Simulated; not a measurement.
# GaAs (P6_3mc): further runs

The runs below take GaAs through relaxation of cell and atoms, with PBEsol.

Program: an electronic-structure code. These are calculated values, not measurements. Logs are shortened: lines on timing, memory, paths and dates and some standing lists are left out, and cuts for length are marked.

### 1 Starting point

The structure is hexagonal, space group P6_3mc (No. 186). Conventional cell: a = 3.994 Å, b = 3.994 Å, c = 6.586 Å, α = 90.00°, β = 90.00°, γ = 120.00°. As (site symmetry 3m) has 4 Ga at 2.45 to 2.46 Å as nearest neighbours. Around Ga (site symmetry 3m) lie 4 As at 2.45 to 2.46 Å.

Measurements of this composition are mostly on another form, of space group No. 216.

### 2 Relaxation of cell and atoms, PBEsol, target pressure 20 GPa, at which the enthalpy is minimised

File input.yaml:

```yaml
crystal:
  lattice:
    - [3.9935904432, 0.0, 0.0]
    - [-1.9967952216, 3.4585507761, 0.0]
    - [0.0, 0.0, 6.58610919]
  atoms:
    - { symbol: As, position: [0.6666666667, 0.3333333333, 0.8740159] }
    - { symbol: As, position: [0.3333333333, 0.6666666667, 0.3740159] }
    - { symbol: Ga, position: [0.6666666667, 0.3333333333, 0.4999841] }
    - { symbol: Ga, position: [0.3333333333, 0.6666666667, 0.9999841] }
kpoints:
  mp_grid: { grid: [8, 8, 4] }
scf:
  occupations: { method: fermi_dirac, width: 0.05 }
hamiltonian:
  xc: pbesol
  pseudopotentials: { kind: all_electron, lapw: { basis_error: 0.002 } }
output:
  forces: true
  stress: true
relax:
  f_tol: 0.02
  max_steps: 60
  cell: { p_target: 20 }
```

Potentials or basis: all-electron LAPW, scalar-relativistic.

The run is started by

```console
dft run input.yaml --threads 2 --pin off --max-ram 8192MiB --backend cpu --events-out ev --progress --plain --runs-dir out
```

The log of the run:

```text
Warning: RAYON_NUM_THREADS=2 ignored (pool sized by the plan → 2); use --threads N
The last accepted step is kept in <dir> (removed where the run ends without a failure and the disk answers)
LAPW: plane waves up to 9.079 Å⁻¹, error target 2.0e-3 eV per atom; small_component_spin mean_spin; Ga in spheres of 1.198 Å, 21 of its electrons in bands, Dirac shells []; As in spheres of 1.179 Å, 23 of its electrons in bands, Dirac shells [] (how accurate: hamiltonian.pseudopotentials.lapw.basis_error, Limitations)
Engine: dft, aarch64-unknown-linux-gnu
Pseudopotentials: kind: all_electron
Pseudopotential: As, LAPW, valence charge 23, lapw/all_electron/scalar/gaussian/As, Koelling and Harmon's equation, gaussian nucleus
Pseudopotential: Ga, LAPW, valence charge 21, lapw/all_electron/scalar/gaussian/Ga, Koelling and Harmon's equation, gaussian nucleus
Functional definition: PBEsol
  exchange = pbesol_x
  correlation = pbesol_c
Crystal: 4 atoms, lattice volume = 90.968 Å³
Basis set: ecut = 314.05144607812116 eV, 1123 PW (Γ), exchange–correlation at level 2
Bands: 53, of which v1, the nominal top of the filled ones, is band 44 counted from 1 (43 counted from 0)
Symmetry: 12 space group operations
Space group: P63mc (ITA 186), of the structure as read, at distance tolerance 4.5e-5 Å
k-points: 30 of 256 (time reversal used)
Non-local potential: As, projectors of the file, none
Non-local potential: Ga, projectors of the file, none
Initial density: superposition of atomic densities (chi_scale 0.1, normalization cell, long waves kept (reshape's long-wave potential 0.00 eV rms))
Initial wavefunctions: plane waves of lowest kinetic energy (no species holds an atomic orbital)
Functional: x = pbesol(κ = 0.804, μ = 0.12345679012345678), c = pbesol(β = 0.046)
iter 1 solved again at ethr=1.23e-3 eV; its pass at ethr=1.00e-1 eV (dr2=1.08e0 eV) is discarded
SCF iter   1: F=—  HF=-228683.340934 eV  |F-HF|=—  |Δ(HF+E_count)|=         —  Δρ=3.02e-2  dr2=1.08e0  ethr=1.23e-3  ⟨swp⟩=2.0  Hψ=9771  notcnv=0
preconditioner: auto → Resta (q_TF=auto, 2.713 Å⁻¹)  ε∞=3.3  [insulator: Δε(μ)=0.637 eV  Ē_g=15.434 eV  σ=0.050 eV  W_gap=1.00  n_scr=34 (ndim 8)  ℏωp=23.4 eV  f_vac=0.111  D(μ)=0.00/eV (n_scr^D=0)  ε∞_Penn≈3.3]
SCF iter   2: F=—  HF=-228683.061035 eV  |F-HF|=—  |Δ(HF+E_count)|=   2.80e-1  Δρ=1.67e-2  dr2=3.24e-1  ethr=1.23e-3  ⟨swp⟩=2.0  Hψ=4664  notcnv=0
SCF iter   3: F=—  HF=-228683.008770 eV  |F-HF|=—  |Δ(HF+E_count)|=   5.23e-2  Δρ=7.08e-3  dr2=6.52e-2  ethr=3.68e-4  ⟨swp⟩=2.0  Hψ=4662  notcnv=0
SCF iter   4: F=—  HF=-228682.972349 eV  |F-HF|=—  |Δ(HF+E_count)|=   3.64e-2  Δρ=2.38e-3  dr2=9.69e-3  ethr=7.41e-5  ⟨swp⟩=2.0  Hψ=4592  notcnv=0
iter 5 solved again at ethr=7.04e-7 eV; its pass at ethr=1.10e-5 eV (dr2=6.20e-4 eV) is discarded
SCF iter   5: F=—  HF=-228682.971828 eV  |F-HF|=—  |Δ(HF+E_count)|=         —  Δρ=6.29e-4  dr2=6.18e-4  ethr=7.04e-7  ⟨swp⟩=2.0  Hψ=7677  notcnv=0
the basis was enlarged: its passes take 56.8 KiB over the memory plan, 2 of 2 planned eigensolver slots
[... 54 lines left out ...]
SCF iter   2: F=—  HF=-228682.156570 eV  |F-HF|=—  |Δ(HF+E_count)|=   1.18e-6  Δρ=3.46e-5  dr2=1.04e-6  ethr=1.29e-9  ⟨swp⟩=3.0  Hψ=4451  notcnv=0
iter 3 solved again at ethr=2.15e-11 eV; its pass at ethr=1.18e-9 eV (dr2=1.89e-8 eV) is discarded
SCF iter   3: F=-228682.156569 eV  HF=-228682.156570 eV  |F-HF|=3.32e-8  |Δ(HF+E_count)|=   3.48e-7  Δρ=5.03e-6  dr2=1.90e-8  ethr=2.15e-11  ⟨swp⟩=2.0  Hψ=7680  notcnv=0
SCF 5 converged in 3 iterations: F = -228682.156569 eV  dr2 = 1.90e-8
relax step   5: F+E_penalty+E_count = -228682.15656947 eV  Δ(F+E_penalty+E_count) = +3.386e-3 eV  max|allowed force component| = 4.996e-3 eV/Å  Δτ_max = 0.0005 Å  P = +20.001 GPa  Ω = 75.017 Å³  (3 SCF iters, accepted)
iter 1 solved again at ethr=1.94e-11 eV; its pass at ethr=1.00e-1 eV (dr2=1.71e-8 eV) is discarded
SCF iter   1: F=—  HF=-228682.156595 eV  |F-HF|=—  |Δ(HF+E_count)|=         —  Δρ=6.24e-6  dr2=1.82e-8  ethr=1.94e-11  ⟨swp⟩=4.5  Hψ=9977  notcnv=0  reapply=10
preconditioner: auto → Resta (q_TF=auto, 2.802 Å⁻¹)  ε∞=3.3  [insulator: Δε(μ)=0.970 eV  Ē_g=16.877 eV  σ=0.050 eV  W_gap=1.00  n_scr=22 (ndim 8)  ℏωp=25.7 eV  f_vac=0.135  D(μ)=0.00/eV (n_scr^D=0)  ε∞_Penn≈3.3]
SCF iter   2: F=-228682.156595 eV  HF=-228682.156595 eV  |F-HF|=2.74e-8  |Δ(HF+E_count)|=   9.61e-8  Δρ=3.55e-6  dr2=6.87e-9  ethr=1.94e-11  ⟨swp⟩=2.2  Hψ=4393  notcnv=0
SCF 6 converged in 2 iterations: F = -228682.156595 eV  dr2 = 6.87e-9
relax step   6: F+E_penalty+E_count = -228682.15659509 eV  Δ(F+E_penalty+E_count) = -2.562e-5 eV  max|allowed force component| = 4.985e-3 eV/Å  Δτ_max = 0.0000 Å  P = +20.001 GPa  Ω = 75.017 Å³  stress off target by 1.84e-2 GPa  SCF on the basis re-selected at this cell (its energy is not comparable with the rows above)  (2 SCF iters)
basis re-selected at this cell: Δ(F+E_penalty+E_count) = -2.562e-5 eV, ΔP = +0.000 GPa vs the last step (what re-selecting the basis moved, after the strain that the cell walked since its last selection, with what the two solves' SCF thresholds leave and, on support functions, any second-order correction that the steps lacked; it is no measure of the basis error at this ecutwfc). This SCF's stress stands 1.84e-2 GPa from its target on what of the cell is left free (relax.cell.stress_tol is 5.00e-2 GPa) and its largest allowed force component is 4.98e-3 eV/Å (relax.f_tol is 2.00e-2 eV/Å): within both
SCF converged after 2 iterations
Free energy (F): -228682.156595 eV
Harris-Foulkes:  -228682.156595 eV  (|F-HF|=2.74e-8)
Internal energy: -228682.156593 eV  (E = F + TS)
E sigma→0 (E₀):  -228682.156594 eV
Entropy (-TS):   -0.000002 eV (-0.000 meV/atom)
Fermi energy:    12.879974 eV
--- Per-component energies (eV) ---
  E_band       = -4016.610315
  E_kinetic    = 233508.675414
  E_xc         = -8521.707538
  E_electrostatic = -453669.124469  (all electrons and nuclei)
  E_smearing   = -0.000002  (= −TS)
  E_closure    = 0.000000  (closes the sum)
  E_atoms      = -228664.861545  (free atoms, spherical and without spin; not in F)
  Σ components = -228682.156595   (vs F -228682.156595, Δ=0.00e0)
  Basis errors (estimates in eV, not in F): energy 1.1e-3 per atom: plane waves 1.0e-3 (6.2e-4 summed), levels above the bands 3.6e-65, relativity 2.6e-8, radial functions 6.4e-5, core shells 2.0e-10; eigenvalues (radial functions only) 1.1e-6; not estimated: angular momenta, meshes, grids; target (lapw.basis_error) 2.0e-3; muffin-tin radii Ga 1.123 Å, As 1.106 Å
--- Forces (eV/Å), atoms counted from 1 ---
  atom   1  As    -0.00000000     0.00000000     0.00499176
  atom   2  As     0.00000000    -0.00000000     0.00499176
  atom   3  Ga     0.00000000     0.00000000    -0.00497733
  atom   4  Ga     0.00000000    -0.00000000    -0.00497733
  max |Σ_I F_I| component: 2.89e-5 eV/Å
--- Stress (GPa, compression-positive) ---
       19.992809      -0.000000      -0.000000
       -0.000000      19.992809      -0.000000
       -0.000000      -0.000000      20.018351
  P = ⅓ Tr σ = 20.0013 GPa (200.013 kbar)
--- Relaxed structure (5 steps of the walk, 5 accepted, 1 SCFs on fresh bases) ---
  F+E_penalty+E_count = -228682.15659509 eV   max|allowed force component| = 4.985e-3 eV/Å   (the final SCF, on the basis selected at the relaxed cell)
  cell:  # Å, volume = 75.0173 Å³
    - [3.738592551000291, 0.0, 2.8502998982186053e-35]
    - [-1.8692962755001454, 3.237716123565521, 1.0432821711522094e-35]
    - [2.3503144126781304e-35, 3.525471619017196e-35, 6.197473377680642]
  atoms:
    - { symbol: As, position: [0.6666666666666665, 0.3333333333333332, 0.872935968295917] }
    - { symbol: As, position: [0.3333333333333332, 0.6666666666666664, 0.3729359682959172] }
    - { symbol: Ga, position: [0.6666666666666665, 0.3333333333333332, 0.5010640317040828] }
    - { symbol: Ga, position: [0.3333333333333332, 0.6666666666666664, 1.0010640317040829] }
```

Wall time 2.9 min (2 threads of Arm Neoverse V1, shared host); peak memory 0.52 GiB.

Results:

| Quantity | Value |
| --- | --- |
| Free energy | -228682.1566 eV |
| Relaxed volume | 18.75 Å³/atom |
| Relaxed cell | a = 3.739 Å, b = 3.739 Å, c = 6.197 Å, α = 90.00°, β = 90.00°, γ = 120.00° |
| Space group after relaxing (to 0.05 Å) | P6_3mc (No. 186) |
| Energy change on relaxing (the enthalpy is what falls) | +203.9 meV/atom |
| Ionic steps | 6 |
| Pressure after relaxing | 20.0 GPa |
| Largest force after relaxing | 0.005 eV/Å |
| Band gap on the k mesh | 0.97 eV |

Forces in eV/Å, atoms in the order of the input:
```
As   0.000  0.000  0.005
As   0.000  0.000  0.005
Ga   0.000  0.000 -0.005
Ga   0.000  0.000 -0.005
```

The path:
| step | energy change (eV) | largest force (eV/Å) | volume (Å³) |
| --- | --- | --- | --- |
| 1 | 0.0000 | 0.0068 | 90.97 |
| 2 | 0.4684 | 0.0124 | 78.31 |
| 3 | 0.9467 | 0.0173 | 74.02 |
| 4 | 0.8124 | 0.0213 | 75.04 |
| 5 | 0.8158 | 0.0050 | 75.02 |
| 6 | 0.8158 | 0.0050 | 75.02 |

Final structure:
```
CELL_PARAMETERS angstrom
3.73859 0.00000 0.00000
-1.86930 3.23772 0.00000
0.00000 0.00000 6.19747
ATOMIC_POSITIONS crystal
As 0.66667 0.33333 0.87294
As 0.33333 0.66667 0.37294
Ga 0.66667 0.33333 0.50106
Ga 0.33333 0.66667 0.00106
```

Caveat: the volume moved by over 15 %. A k mesh can miss the band edges.

### 3 Relaxation of cell and atoms, PBEsol, target pressure 30 GPa, at which the enthalpy is minimised

Changes to input.yaml since step 2:

```diff
@@ -23,2 +23,2 @@
   max_steps: 60
-  cell: { p_target: 20 }
+  cell: { p_target: 30 }
```

Potentials or basis: all-electron LAPW, scalar-relativistic.

The run is started by

```console
dft run input.yaml --threads 2 --pin off --max-ram 8192MiB --backend cpu --events-out ev --progress --plain --runs-dir out
```

The log of the run:

```text
Warning: RAYON_NUM_THREADS=2 ignored (pool sized by the plan → 2); use --threads N
[... 1 set-up line as earlier in the session ...]
LAPW: plane waves up to 9.079 Å⁻¹, error target 2.0e-3 eV per atom; small_component_spin mean_spin; Ga in spheres of 1.198 Å, 21 of its electrons in bands, Dirac shells []; As in spheres of 1.179 Å, 23 of its electrons in bands, Dirac shells [] (how accurate: hamiltonian.pseudopotentials.lapw.basis_error, Limitations)
[... 7 set-up lines as earlier in the session ...]
Crystal: 4 atoms, lattice volume = 90.968 Å³
Basis set: ecut = 314.05144607812116 eV, 1123 PW (Γ), exchange–correlation at level 2
Bands: 53, of which v1, the nominal top of the filled ones, is band 44 counted from 1 (43 counted from 0)
[... 2 set-up lines as earlier in the session ...]
k-points: 30 of 256 (time reversal used)
[... 5 set-up lines as earlier in the session ...]
iter 1 solved again at ethr=1.23e-3 eV; its pass at ethr=1.00e-1 eV (dr2=1.08e0 eV) is discarded
SCF iter   1: F=—  HF=-228683.340934 eV  |F-HF|=—  |Δ(HF+E_count)|=         —  Δρ=3.02e-2  dr2=1.08e0  ethr=1.23e-3  ⟨swp⟩=2.0  Hψ=9771  notcnv=0
preconditioner: auto → Resta (q_TF=auto, 2.713 Å⁻¹)  ε∞=3.3  [insulator: Δε(μ)=0.637 eV  Ē_g=15.434 eV  σ=0.050 eV  W_gap=1.00  n_scr=34 (ndim 8)  ℏωp=23.4 eV  f_vac=0.111  D(μ)=0.00/eV (n_scr^D=0)  ε∞_Penn≈3.3]
SCF iter   2: F=—  HF=-228683.061035 eV  |F-HF|=—  |Δ(HF+E_count)|=   2.80e-1  Δρ=1.67e-2  dr2=3.24e-1  ethr=1.23e-3  ⟨swp⟩=2.0  Hψ=4664  notcnv=0
SCF iter   3: F=—  HF=-228683.008770 eV  |F-HF|=—  |Δ(HF+E_count)|=   5.23e-2  Δρ=7.08e-3  dr2=6.52e-2  ethr=3.68e-4  ⟨swp⟩=2.0  Hψ=4662  notcnv=0
SCF iter   4: F=—  HF=-228682.972349 eV  |F-HF|=—  |Δ(HF+E_count)|=   3.64e-2  Δρ=2.38e-3  dr2=9.69e-3  ethr=7.41e-5  ⟨swp⟩=2.0  Hψ=4592  notcnv=0
iter 5 solved again at ethr=7.04e-7 eV; its pass at ethr=1.10e-5 eV (dr2=6.20e-4 eV) is discarded
SCF iter   5: F=—  HF=-228682.971828 eV  |F-HF|=—  |Δ(HF+E_count)|=         —  Δρ=6.29e-4  dr2=6.18e-4  ethr=7.04e-7  ⟨swp⟩=2.0  Hψ=7677  notcnv=0
the basis was enlarged: its passes take 56.8 KiB over the memory plan, 2 of 2 planned eigensolver slots
SCF iter   6: F=—  HF=-228682.972399 eV  |F-HF|=—  |Δ(HF+E_count)|=   5.71e-4  Δρ=2.37e-4  dr2=6.78e-5  ethr=7.03e-7  ⟨swp⟩=3.0  Hψ=4620  notcnv=0
SCF iter   7: F=—  HF=-228682.972374 eV  |F-HF|=—  |Δ(HF+E_count)|=   2.47e-5  Δρ=8.30e-5  dr2=7.65e-6  ethr=7.71e-8  ⟨swp⟩=3.0  Hψ=4577  notcnv=0
SCF iter   8: F=—  HF=-228682.972393 eV  |F-HF|=—  |Δ(HF+E_count)|=   1.89e-5  Δρ=2.06e-5  dr2=5.54e-7  ethr=8.69e-9  ⟨swp⟩=3.0  Hψ=4638  notcnv=0
SCF iter   9: F=-228682.972394 eV  HF=-228682.972394 eV  |F-HF|=4.83e-8  |Δ(HF+E_count)|=   1.29e-6  Δρ=5.02e-6  dr2=2.92e-8  ethr=6.30e-10  ⟨swp⟩=3.0  Hψ=4638  notcnv=0
SCF 1 converged in 9 iterations: F = -228682.972394 eV  dr2 = 2.92e-8
relax step   1: F+E_penalty+E_count = -228682.97239429 eV  Δ(F+E_penalty+E_count) = +0.000e0 eV  max|allowed force component| = 6.777e-3 eV/Å  Δτ_max = 0.0000 Å  P = -0.304 GPa  Ω = 90.968 Å³  (9 SCF iters, accepted)
Crystal: 4 atoms, lattice volume = 78.258 Å³
[... 39 lines left out ...]
SCF iter   6: F=-228681.562338 eV  HF=-228681.562338 eV  |F-HF|=8.11e-8  |Δ(HF+E_count)|=   1.84e-7  Δρ=1.08e-5  dr2=7.64e-8  ethr=2.69e-10  ⟨swp⟩=3.0  Hψ=4579  notcnv=0
SCF 4 converged in 6 iterations: F = -228681.562338 eV  dr2 = 7.64e-8
relax step   4: F+E_penalty+E_count = -228681.56233759 eV  Δ(F+E_penalty+E_count) = -6.778e-1 eV  max|allowed force component| = 9.470e-3 eV/Å  Δτ_max = 0.0002 Å  P = +28.961 GPa  Ω = 71.099 Å³  (6 SCF iters, accepted)
Crystal: 4 atoms, lattice volume = 70.701 Å³
Basis set: ecut = 371.5121048321225 eV, 1123 PW (Γ), exchange–correlation at level 2
iter 1 solved again at ethr=1.36e-8 eV; its pass at ethr=1.00e-1 eV (dr2=1.20e-5 eV) is discarded
SCF iter   1: F=—  HF=-228681.489287 eV  |F-HF|=—  |Δ(HF+E_count)|=         —  Δρ=1.08e-4  dr2=1.01e-5  ethr=1.36e-8  ⟨swp⟩=4.7  Hψ=9346  notcnv=0
preconditioner: auto → Resta (q_TF=auto, 2.830 Å⁻¹)  ε∞=3.4  [insulator: Δε(μ)=0.859 eV  Ē_g=17.238 eV  σ=0.050 eV  W_gap=1.00  n_scr=22 (ndim 8)  ℏωp=26.5 eV  f_vac=0.122  D(μ)=0.00/eV (n_scr^D=0)  ε∞_Penn≈3.4]
SCF iter   2: F=—  HF=-228681.489286 eV  |F-HF|=—  |Δ(HF+E_count)|=   1.03e-6  Δρ=6.93e-5  dr2=4.85e-6  ethr=1.15e-8  ⟨swp⟩=2.0  Hψ=4381  notcnv=0
SCF iter   3: F=—  HF=-228681.489286 eV  |F-HF|=—  |Δ(HF+E_count)|=   2.45e-7  Δρ=4.16e-5  dr2=1.78e-6  ethr=5.51e-9  ⟨swp⟩=2.0  Hψ=4381  notcnv=0
iter 4 solved again at ethr=8.88e-11 eV; its pass at ethr=2.02e-9 eV (dr2=7.82e-8 eV) is discarded
SCF iter   4: F=-228681.489286 eV  HF=-228681.489286 eV  |F-HF|=2.35e-8  |Δ(HF+E_count)|=   9.05e-8  Δρ=8.24e-6  dr2=7.80e-8  ethr=8.88e-11  ⟨swp⟩=2.0  Hψ=7639  notcnv=0
SCF 5 converged in 4 iterations: F = -228681.489286 eV  dr2 = 7.80e-8
relax step   5: F+E_penalty+E_count = -228681.48928602 eV  Δ(F+E_penalty+E_count) = +7.305e-2 eV  max|allowed force component| = 5.672e-3 eV/Å  Δτ_max = 0.0008 Å  P = +29.999 GPa  Ω = 70.701 Å³  (4 SCF iters, accepted)
iter 1 solved again at ethr=7.92e-11 eV; its pass at ethr=1.00e-1 eV (dr2=6.97e-8 eV) is discarded
SCF iter   1: F=—  HF=-228681.489318 eV  |F-HF|=—  |Δ(HF+E_count)|=         —  Δρ=9.24e-6  dr2=7.38e-8  ethr=7.92e-11  ⟨swp⟩=4.1  Hψ=9673  notcnv=0  reapply=3
preconditioner: auto → Resta (q_TF=auto, 2.830 Å⁻¹)  ε∞=3.4  [insulator: Δε(μ)=0.859 eV  Ē_g=17.239 eV  σ=0.050 eV  W_gap=1.00  n_scr=22 (ndim 8)  ℏωp=26.5 eV  f_vac=0.122  D(μ)=0.00/eV (n_scr^D=0)  ε∞_Penn≈3.4]
SCF iter   2: F=-228681.489319 eV  HF=-228681.489319 eV  |F-HF|=5.72e-8  |Δ(HF+E_count)|=   1.34e-7  Δρ=5.92e-6  dr2=3.33e-8  ethr=7.92e-11  ⟨swp⟩=2.0  Hψ=4382  notcnv=0
SCF 6 converged in 2 iterations: F = -228681.489319 eV  dr2 = 3.33e-8
relax step   6: F+E_penalty+E_count = -228681.48931867 eV  Δ(F+E_penalty+E_count) = -3.265e-5 eV  max|allowed force component| = 5.670e-3 eV/Å  Δτ_max = 0.0000 Å  P = +29.999 GPa  Ω = 70.701 Å³  stress off target by 4.74e-2 GPa  SCF on the basis re-selected at this cell (its energy is not comparable with the rows above)  (2 SCF iters)
basis re-selected at this cell: Δ(F+E_penalty+E_count) = -3.265e-5 eV, ΔP = -0.000 GPa vs the last step (what re-selecting the basis moved, after the strain that the cell walked since its last selection, with what the two solves' SCF thresholds leave and, on support functions, any second-order correction that the steps lacked; it is no measure of the basis error at this ecutwfc). This SCF's stress stands 4.74e-2 GPa from its target on what of the cell is left free (relax.cell.stress_tol is 5.00e-2 GPa) and its largest allowed force component is 5.67e-3 eV/Å (relax.f_tol is 2.00e-2 eV/Å): within both
SCF converged after 2 iterations
Free energy (F): -228681.489319 eV
Harris-Foulkes:  -228681.489319 eV  (|F-HF|=5.72e-8)
Internal energy: -228681.489314 eV  (E = F + TS)
E sigma→0 (E₀):  -228681.489317 eV
Entropy (-TS):   -0.000004 eV (-0.001 meV/atom)
Fermi energy:    13.962449 eV
--- Per-component energies (eV) ---
  E_band       = -3936.166438
  E_kinetic    = 233519.520564
  E_xc         = -8523.955579
  E_electrostatic = -453677.054300  (all electrons and nuclei)
  E_smearing   = -0.000004  (= −TS)
  E_closure    = 0.000000  (closes the sum)
  E_atoms      = -228664.861545  (free atoms, spherical and without spin; not in F)
  Σ components = -228681.489319   (vs F -228681.489319, Δ=0.00e0)
  Basis errors (estimates in eV, not in F): energy 1.2e-3 per atom: plane waves 1.1e-3 (6.7e-4 summed), levels above the bands 1.6e-65, relativity 2.5e-8, radial functions 6.4e-5, core shells 3.0e-10; eigenvalues (radial functions only) 1.2e-6; not estimated: angular momenta, meshes, grids; target (lapw.basis_error) 2.0e-3; muffin-tin radii Ga 1.101 Å, As 1.084 Å
--- Forces (eV/Å), atoms counted from 1 ---
  atom   1  As    -0.00000000    -0.00000000     0.00567307
  atom   2  As     0.00000000     0.00000000     0.00567307
  atom   3  Ga     0.00000000    -0.00000000    -0.00566618
  atom   4  Ga    -0.00000000     0.00000000    -0.00566618
  max |Σ_I F_I| component: 1.38e-5 eV/Å
--- Stress (GPa, compression-positive) ---
       29.974763       0.000000      -0.000000
       -0.000000      29.974763       0.000000
       -0.000000      -0.000000      30.047433
  P = ⅓ Tr σ = 29.9990 GPa (299.990 kbar)
--- Relaxed structure (5 steps of the walk, 5 accepted, 1 SCFs on fresh bases) ---
  F+E_penalty+E_count = -228681.48931867 eV   max|allowed force component| = 5.670e-3 eV/Å   (the final SCF, on the basis selected at the relaxed cell)
  cell:  # Å, volume = 70.7015 Å³
    - [3.661283960376814, -5.7005997964372105e-34, 0.0]
    - [-1.830641980188407, 3.1707649201548187, 0.0]
    - [0.0, 0.0, 6.090190708099372]
  atoms:
    - { symbol: As, position: [0.6666666666666666, 0.3333333333333333, 0.8723880137733526] }
    - { symbol: As, position: [0.3333333333333333, 0.6666666666666666, 0.3723880137733526] }
    - { symbol: Ga, position: [0.6666666666666666, 0.3333333333333333, 0.5016119862266474] }
    - { symbol: Ga, position: [0.3333333333333333, 0.6666666666666666, 1.0016119862266475] }
```

Wall time 2.9 min (2 threads of Arm Neoverse V1, shared host); peak memory 0.52 GiB.

What came out:

```
Free energy                                            : -228681.4893 eV
Relaxed volume                                         : 17.68 Å³/atom
Relaxed cell                                           : a = 3.661 Å, b = 3.661 Å, c = 6.090 Å, α = 90.00°, β = 90.00°, γ = 120.00°
Space group after relaxing (to 0.05 Å)                 : P6_3mc (No. 186)
Energy change on relaxing (the enthalpy is what falls) : +370.8 meV/atom
Ionic steps                                            : 6
Pressure after relaxing                                : 30.0 GPa
Largest force after relaxing                           : 0.006 eV/Å
Band gap on the k mesh                                 : 0.86 eV
```

Forces on the atoms (eV/Å):
```
As   0.000  0.000  0.006
As   0.000  0.000  0.006
Ga   0.000  0.000 -0.006
Ga   0.000  0.000 -0.006
```

Step by step:
```tsv
step	energy change (eV)	largest force (eV/Å)	volume (Å³)
1	0.0000	0.0068	90.97
2	0.4732	0.0216	78.26
3	2.0879	0.0551	67.86
4	1.4101	0.0095	71.10
5	1.4831	0.0057	70.70
6	1.4831	0.0057	70.70
```

Final structure:
```yaml
crystal:
  lattice:
    - [3.66128, 0.00000, 0.00000]
    - [-1.83064, 3.17076, 0.00000]
    - [0.00000, 0.00000, 6.09019]
  atoms:
    - { symbol: As, position: [0.66667, 0.33333, 0.87239] }
    - { symbol: As, position: [0.33333, 0.66667, 0.37239] }
    - { symbol: Ga, position: [0.66667, 0.33333, 0.50161] }
    - { symbol: Ga, position: [0.33333, 0.66667, 0.00161] }
```

Caveat: the volume moved by over 15 %. A k mesh can miss the band edges.
